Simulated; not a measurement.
## KRb₂ScF₆, one structure, two calculations

Cell: a refined structure from the COD, ions relaxed with PBE at fixed cell.

```cif
data_KRb2ScF6
_symmetry_space_group_name_H-M 'P2_1/c'
_symmetry_Int_Tables_number 14
_cell_length_a 6.3630
_cell_length_b 6.3490
_cell_length_c 11.0074
_cell_angle_alpha 90.000
_cell_angle_beta 125.215
_cell_angle_gamma 90.000
loop_
_atom_site_label
_atom_site_type_symbol
_atom_site_symmetry_multiplicity
_atom_site_Wyckoff_symbol
_atom_site_fract_x
_atom_site_fract_y
_atom_site_fract_z
K K 2 d 0.5000 0.0000 0.5000
Rb Rb 4 e 0.7550 0.9692 0.2503
Sc Sc 2 a 0.0000 0.0000 0.0000
F9 F 4 e 0.2875 0.0168 0.2199
F13 F 4 e 0.7782 0.1843 0.0340
F17 F 4 e 0.1427 0.2593 0.9635
```

One atom of each set is listed.

First run. Method: Kohn–Sham DFT, PBE, plane waves and PAW, scalar-relativistic, 420 eV cutoff, Γ-centred 4×3×3 k-points, Fermi–Dirac smearing 0.02 eV.

```csv
site,V_zz (10²¹ V/m²),η
K,0.34,0.66
Rb,-2.24,0.82
Sc,0.16,0.59
F9,2.05,0.14
F13,2.00,0.29
F17,2.06,0.29
```

Second run. The same atoms and settings, except that the functional is r2SCAN and the cutoff is 500 eV.

(1) Given the first result, estimate the second.

## Answers

(1) 

```csv
site,V_zz,η,change of V_zz
K,0.36,0.65,+0.02
Rb,-2.37,0.83,-0.13
Sc,0.16,0.63,0.00
F9,1.86,0.17,-0.19
F13,1.81,0.35,-0.19
F17,1.87,0.35,-0.19
```

The largest change of V_zz is on F13, from 2.00 to 1.81. In per cent, |V_zz| changes by +6 on Rb, -10 to -9 on F (all sites that start above 0.5).

Without spin–orbit coupling (the program notes it for Rb) the gradients can shift by some per cent, and by up to a factor of two, as the program warns.

Of two timed runs behind this (inputs of 20 atoms), the shorter took 1.8 min of wall time and the longer 2.2 min, on one thread of Arm Neoverse V2. Launch command: `dft run input.yaml --threads 1 --pin off --max-ram 3072MiB --backend cpu --events-out ev --progress --plain --runs-dir out`. The hosts were shared, and the program was a development build.
